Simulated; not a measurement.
# PtRh: a series of runs, part 2 of 2

Earlier steps stand in the parts before.

**5. Relaxation of the atoms, RPBE (the (0 0 1) slab of PtRh, cut from the database cell, not relaxed)**

File input.yaml:

```yaml
crystal:
  lattice:
    - [2.740521314, 0.0, 0.0]
    - [-1.370260657, 2.3733610775, 0.0]
    - [0.0, 0.0, 26.1906000508]
  atoms:
    - { symbol: Rh, position: [0.3333333333, 0.6666666667, 0.2863622821] }
    - { symbol: Pt, position: [0.6666666667, 0.3333333333, 0.3718173693] }
    - { symbol: Rh, position: [0.0, 0.0, 0.4572724564] }
    - { symbol: Pt, position: [0.3333333333, 0.6666666667, 0.5427275436] }
    - { symbol: Rh, position: [0.6666666666, 0.3333333333, 0.6281826307] }
    - { symbol: Pt, position: [0.0, 0.0, 0.7136377179] }
hamiltonian:
  xc: rpbe
  pseudopotentials: { kind: paw }
kpoints:
  mp_grid: { grid: [11, 11, 1] }
scf:
  occupations: { method: fermi_dirac, width: 0.05 }
output:
  forces: true
  eigenvalues: true
relax:
  f_tol: 0.02
  max_steps: 40
  constraints: [{ sites: [0, 1, 2] }]
efield:
  axis: 3
  dipole_correction: true
  ramp_width: 0.04
```

Potentials or basis: built-in PAW.

Launch:

```bash
$ dft run input.yaml --threads 4 --pin off --max-ram 11264MiB --backend cpu --events-out ev --progress --plain --runs-dir out
```

What it wrote:

```text
Warning: RAYON_NUM_THREADS=4 ignored (pool sized by the plan → 4); use --threads N
Engine: dft, aarch64-unknown-linux-gnu
Pseudopotentials: kind: paw
Pseudopotential: Rh, paw, valence charge 17, recommended cutoff 420 eV (normal), Rh.paw
Pseudopotential: Pt, paw, valence charge 18, recommended cutoff 420 eV (normal), Pt.paw
Functional definition: RPBE
  parameter kappa = 0.804
  parameter beta = 0.06672455060314922
  exchange = rpbe_x(kappa = kappa, mu = beta*pi^2/3)
  correlation = pbe_c(beta = beta)
Crystal: 6 atoms, lattice volume = 170.350 Å³
Basis set: ecut = 420 eV, 3345 PW (Γ), exchange–correlation on 40×40×360 points (8 copies of the dense FFT grid, shifted against one another)
Bands: 63, of which v1, the nominal top of the filled ones, is band 53 counted from 1 (52 counted from 0)
Symmetry: 6 space group operations
Space group: P3m1 (ITA 156), of the structure as read, at distance tolerance 5.5e-5 Å
k-points: 16 of 121 (time reversal used)
Non-local potential: Rh, projectors of the file, l = 0: 3, l = 1: 2, l = 2: 2, l = 3: 1
[... 83 lines left out ...]
  E_aug_tail   = 0.003353  (compensation charges beyond the density's cutoff)
  E_efield     = 0.000101  (sawtooth field / dipole correction)
  E_vefield    = 0.131098  (∫n·V_field dr)
  E_ewald      = 63792.685731
  E_core_change = -0.424296  (= ΣΔE_core)
  E_smearing   = -0.110329  (= −TS)
  E_closure    = -0.000000  (closes the sum)
  Σ components = -56840.240941   (vs F -56840.240941, Δ=0.00e0)
--- Forces (eV/Å), atoms counted from 1 ---
  atom   1  Rh    -0.00000000     0.00000000    -0.20651341
  atom   2  Pt     0.00000000     0.00000000     0.00604855
  atom   3  Rh     0.00000000    -0.00000000     0.19564376
  atom   4  Pt     0.00000000     0.00000000    -0.00882297
  atom   5  Rh     0.00000000    -0.00000000     0.00577823
  atom   6  Pt     0.00000000    -0.00000000     0.00787580
  max |Σ_I F_I| component: 9.95e-6 eV/Å
--- Band table (eV; the first three rows and the last of 16) ---
  k-point 0: bands = ["-89.6229", "-89.5676", "-88.9557", "-69.5127", "-69.4334", "-69.0955", "-43.8989", "-43.7956", "-43.6449", "-43.6449", "-43.6075", "-43.6075", "-43.0917", "-43.0917", "-42.9950", "-37.3909", "-37.2852", "-37.1542", "-37.1542", "-37.0877", "-37.0877", "-36.8498", "-36.8048", "-36.8048", "0.0098", "0.5029", "1.3190", "2.7509", "3.0799", "3.4727", "5.3144", "5.3144", "5.3734", "5.4461", "5.4461", "5.6780", "5.8548", "5.9851", "5.9851", "6.1932", "6.1932", "6.4317", "6.4949", "6.4949", "6.8149", "6.8149", "7.5730", "7.7314", "7.7314", "7.7995", "7.7995", "8.2166", "8.2166", "8.6790", "8.6790", "9.1408", "9.1408", "9.3297", "9.3575", "9.3575", "9.7673", "13.9212", "14.3207"]
  k-point 1: bands = ["-89.6209", "-89.5655", "-88.9536", "-69.5080", "-69.4288", "-69.0909", "-43.8945", "-43.7913", "-43.6780", "-43.6529", "-43.6405", "-43.6156", "-43.1247", "-43.0998", "-42.9908", "-37.3861", "-37.2805", "-37.1913", "-37.1631", "-37.1248", "-37.0966", "-36.8451", "-36.8417", "-36.8137", "0.3132", "0.8048", "1.6278", "2.9731", "3.3069", "3.6902", "5.0680", "5.1690", "5.3549", "5.5306", "5.6700", "5.6790", "5.7843", "5.8790", "6.0128", "6.1826", "6.2081", "6.3083", "6.4544", "6.6309", "6.7371", "6.9762", "7.0048", "7.5706", "7.5905", "7.8058", "7.8588", "8.0317", "8.1987", "8.4024", "8.6631", "8.6862", "9.1471", "9.3683", "9.4023", "10.4841", "11.0950", "14.1512", "14.5325"]
  k-point 2: bands = ["-89.6153", "-89.5599", "-88.9480", "-69.4955", "-69.4163", "-69.0783", "-43.8827", "-43.7796", "-43.7662", "-43.7286", "-43.6746", "-43.6372", "-43.2126", "-43.1214", "-42.9794", "-37.3732", "-37.2902", "-37.2676", "-37.2235", "-37.1870", "-37.1205", "-36.9407", "-36.8376", "-36.8318", "1.1345", "1.5967", "2.4211", "3.4738", "3.8047", "4.0796", "4.6285", "4.8114", "4.9559", "5.2728", "5.4570", "5.6655", "5.9192", "6.0728", "6.0928", "6.2846", "6.3341", "6.5075", "6.5481", "6.7462", "6.7469", "6.8824", "7.0763", "7.3575", "7.4004", "7.6622", "7.7438", "7.9708", "8.2225", "8.2480", "8.6794", "9.1522", "9.1753", "9.3967", "10.3868", "11.7966", "12.7933", "14.8335", "15.1396"]
  k-point 15: bands = ["-89.5937", "-89.5383", "-88.9262", "-69.4472", "-69.3679", "-69.0298", "-43.9688", "-43.9307", "-43.8903", "-43.8524", "-43.8372", "-43.7345", "-43.4146", "-43.3364", "-42.9353", "-37.5162", "-37.4495", "-37.4280", "-37.3613", "-37.3234", "-37.2180", "-37.1669", "-37.0786", "-36.7814", "3.5946", "3.8502", "3.9529", "4.1246", "4.2589", "4.3360", "4.4175", "4.6436", "4.7593", "4.8249", "5.1416", "5.3609", "5.5097", "5.9353", "6.0779", "6.3315", "6.4837", "6.7493", "7.1145", "7.1963", "7.3924", "7.6634", "7.8856", "8.0089", "8.6919", "8.8051", "8.9810", "9.0874", "9.2595", "9.2898", "13.8227", "14.0906", "14.5353", "15.0110", "15.2532", "15.6545", "16.3216", "16.6115", "17.2365"]
--- Relaxed structure (4 steps of the walk, 4 accepted, 0 SCFs on fresh bases) ---
  F+E_penalty+E_count = -56840.24094130 eV   max|allowed force component| = 8.823e-3 eV/Å
  atoms:
    - { symbol: Rh, position: [0.3333333333333333, 0.6666666666666666, 0.2863622821] }
    - { symbol: Pt, position: [0.6666666666666666, 0.3333333333333333, 0.3718173693] }
    - { symbol: Rh, position: [-2.4671622769088907e-17, 0.0, 0.45727245639999997] }
    - { symbol: Pt, position: [0.3333333333333333, 0.6666666666666666, 0.5449848338746653] }
    - { symbol: Rh, position: [0.6666666666666666, 0.3333333333333333, 0.6318524732857939] }
    - { symbol: Pt, position: [-2.0359712782715215e-17, -5.193458239808428e-33, 0.7197336265576624] }
```

It took 17 s on 4 threads of Arm Neoverse V2, shared host; peak memory 0.61 GiB.

What came out:

| Property | Result |
| --- | --- |
| Free energy | -56840.2409 eV |
| Energy gained by relaxing | 5.0 meV/atom |
| Ionic steps | 4 |
| Largest force after relaxing | 0.207 eV/Å |
| Band gap on the k mesh | none (metal or under the smearing width) |
| Work function of the upper face | 5.37 eV |
| Work function of the lower face | 4.99 eV |
| Dipole across the slab | -0.014 e·Å |

Forces in eV/Å, atoms in the order of the input:
```
Rh   0.000  0.000 -0.207
Pt   0.000  0.000  0.006
Rh   0.000  0.000  0.196
Pt   0.000  0.000 -0.009
Rh   0.000  0.000  0.006
Pt   0.000  0.000  0.008
```

Step by step:
| step | energy change (eV) | largest force (eV/Å) |
| --- | --- | --- |
| 1 | 0.0000 | 0.4552 |
| 2 | -0.0267 | 0.2102 |
| 3 | -0.0301 | 0.2065 |
| 4 | -0.0301 | 0.2065 |

Final structure:
```
CELL_PARAMETERS angstrom
2.74052 0.00000 0.00000
-1.37026 2.37336 0.00000
0.00000 0.00000 26.19060
ATOMIC_POSITIONS crystal
Rh 0.33333 0.66667 0.28636
Pt 0.66667 0.33333 0.37182
Rh 0.00000 0.00000 0.45727
Pt 0.33333 0.66667 0.54498
Rh 0.66667 0.33333 0.63185
Pt 0.00000 0.00000 0.71973
```

Caveat: the PAW data sets come from PBE, with cores solved anew for the run's functional, which leaves a small shift of forces and pressure.

**6. Relaxation of the atoms, revPBE (the (0 0 1) slab of PtRh, cut from the database cell, not relaxed)**

Edit input.yaml of step 5 so:

```diff
@@ -13,3 +13,3 @@
 hamiltonian:
-  xc: rpbe
+  xc: revpbe
   pseudopotentials: { kind: paw }
@@ -22,2 +22,6 @@
   eigenvalues: true
+  write_density: true
+  write_potential: true
+  elf: true
+  volumetric_format: npy
 relax:
```

Potentials or basis: built-in PAW.

Launch:

```bash
$ dft run input.yaml --threads 4 --pin off --max-ram 11264MiB --backend cpu --events-out ev --progress --plain --runs-dir out
```

What it wrote:

```text
Warning: RAYON_NUM_THREADS=4 ignored (pool sized by the plan → 4); use --threads N
Engine: dft, aarch64-unknown-linux-gnu
Pseudopotentials: kind: paw
Pseudopotential: Rh, paw, valence charge 17, recommended cutoff 420 eV (normal), Rh.paw
Pseudopotential: Pt, paw, valence charge 18, recommended cutoff 420 eV (normal), Pt.paw
Functional definition: revPBE
  parameter kappa = 1.245
  parameter beta = 0.06672455060314922
  exchange = pbe_x(kappa = kappa, mu = beta*pi^2/3)
[... 111 lines left out ...]
  k-point 15: bands = ["-89.6230", "-89.5811", "-88.9683", "-69.4725", "-69.4005", "-69.0503", "-43.9916", "-43.9646", "-43.9131", "-43.8863", "-43.8598", "-43.7775", "-43.4486", "-43.3704", "-42.9735", "-37.5403", "-37.4803", "-37.4520", "-37.3920", "-37.3509", "-37.2549", "-37.1868", "-37.0985", "-36.8006", "3.5528", "3.8088", "3.9109", "4.0770", "4.2210", "4.3004", "4.3755", "4.6002", "4.7113", "4.7798", "5.1090", "5.3090", "5.4725", "5.8968", "6.0469", "6.2968", "6.4523", "6.7268", "7.0954", "7.1743", "7.3698", "7.6432", "7.8650", "7.9889", "8.6695", "8.7854", "8.9598", "9.0666", "9.2401", "9.2709", "13.7885", "14.0546", "14.5041", "14.9801", "15.2249", "15.6259", "16.2945", "16.5866", "17.2082"]
--- Relaxed structure (4 steps of the walk, 4 accepted, 0 SCFs on fresh bases) ---
  F+E_penalty+E_count = -56821.82638312 eV   max|allowed force component| = 1.535e-2 eV/Å
  atoms:
    - { symbol: Rh, position: [0.3333333333333333, 0.6666666666666666, 0.2863622821] }
    - { symbol: Pt, position: [0.6666666666666666, 0.3333333333333333, 0.3718173693] }
    - { symbol: Rh, position: [-2.4671622769088907e-17, 0.0, 0.45727245639999997] }
    - { symbol: Pt, position: [0.3333333333333333, 0.6666666666666666, 0.5446498471785396] }
    - { symbol: Rh, position: [0.6666666666666666, 0.3333333333333333, 0.6312352238775011] }
    - { symbol: Pt, position: [-2.1038224470702927e-17, -4.3278818665070235e-33, 0.7187743891695442] }
```

v_z.tsv:

```text
# z_ang	v_es[eV]	v_tot_of_output_density[eV]	v_field[eV]	v_es_of_output_density[eV]	v_field_of_output_density[eV]
# format = dft-planar-average/11
# xc	revpbe
# density_cutoff_ev	1680
# datasets	Rh=:simpson_from_first_knot:soft:shift=246903	Pt=:simpson_from_first_knot:soft:shift=231997
# lattice	2.740521314	0.000000000	0.000000000
# lattice	-1.370260657	2.373361078	0.000000000
# lattice	0.000000000	0.000000000	26.190600051
# sites	6
# site	45	0.000000000	1.582240718	7.500000000
# site	78	1.370260657	0.791120359	9.738120011
# site	45	-0.000000000	0.000000000	11.976240020
# site	78	0.000000000	1.582240718	14.264706315
# site	45	1.370260657	0.791120359	16.532429287
# site	78	-0.000000000	-0.000000000	18.825132553
0.000000	1.431287e1	1.424139e1	-1.582403e-16	1.431291e1	-1.590530e-16
0.145503	1.431080e1	1.417800e1	-4.948966e-2	1.431083e1	-4.974381e-2
0.291007	1.430875e1	1.410774e1	-9.897933e-2	1.430876e1	-9.948762e-2
0.436510	1.430668e1	1.406079e1	-1.484690e-1	1.430668e1	-1.492314e-1
0.582013	1.430462e1	1.401846e1	-1.773380e-1	1.430461e1	-1.782487e-1
0.727517	1.430256e1	1.400800e1	-1.752759e-1	1.430254e1	-1.761760e-1
[... 172 lines left out ...]
25.899593	1.431700e1	1.432532e1	9.897933e-2	1.431706e1	9.948762e-2
26.045097	1.431492e1	1.428849e1	4.948966e-2	1.431497e1	4.974381e-2
```

It took 20 s on 4 threads of Arm Neoverse V2, shared host; peak memory 0.61 GiB.

What came out:

```
Free energy                     : -56821.8264 eV
Energy gained by relaxing       : 3.7 meV/atom
Ionic steps                     : 4
Largest force after relaxing    : 0.156 eV/Å
Band gap on the k mesh          : none (metal or under the smearing width)
Work function of the upper face : 5.38 eV
Work function of the lower face : 5.01 eV
Dipole across the slab          : -0.013 e·Å
```

Forces in eV/Å, atoms in the order of the input:
```
Rh   0.000  0.000 -0.156
Pt   0.000  0.000  0.000
Rh   0.000  0.000  0.150
Pt   0.000  0.000 -0.002
Rh   0.000  0.000 -0.007
Pt   0.000  0.000  0.015
```

The path:
```tsv
step	energy change (eV)	largest force (eV/Å)
1	0.0000	0.4025
2	-0.0177	0.2237
3	-0.0224	0.1555
4	-0.0224	0.1555
```

Final structure:
```
CELL_PARAMETERS angstrom
2.74052 0.00000 0.00000
-1.37026 2.37336 0.00000
0.00000 0.00000 26.19060
ATOMIC_POSITIONS crystal
Rh 0.33333 0.66667 0.28636
Pt 0.66667 0.33333 0.37182
Rh 0.00000 0.00000 0.45727
Pt 0.33333 0.66667 0.54465
Rh 0.66667 0.33333 0.63124
Pt 0.00000 0.00000 0.71877
```

Levels at points of the mesh, in eV from the Fermi level:
```tsv
k point	band 51	band 52	band 53	band 54	band 55	band 56
(0.00, 0.00, 0.00)	-1.34	-0.94	-0.94	-0.46	-0.46	0.00
```

Caveat: the PAW data sets come from PBE, with cores solved anew for the run's functional, which leaves a small shift of forces and pressure.

**7. Summary**

| level | gap on the mesh (eV) | largest force (eV/Å) | work function (eV) |
| --- | --- | --- | --- |
| LDA | none | 0.63 | 5.82 |
| PBE | none | 0.04 | 5.51 |
| PBEsol | none | 0.40 | 5.59 |
| RPBE | none | 0.21 | 5.37 |
| revPBE | none | 0.16 | 5.38 |

Alike in all rows: task relaxation of the atoms; potentials or basis built-in PAW; no spin polarisation; cell atoms relaxed from: the (0 0 1) slab of PtRh, cut from the database cell, not relaxed; k mesh 11 × 11 × 1; cutoff (eV) 420; smearing fermi-dirac 0.05 eV.

Caveats: the PAW data sets come from PBE, with cores solved anew for the run's functional, which leaves a small shift of forces and pressure (some runs).

Total energies depend on the potentials used, so only differences within one code and one set of settings carry meaning.
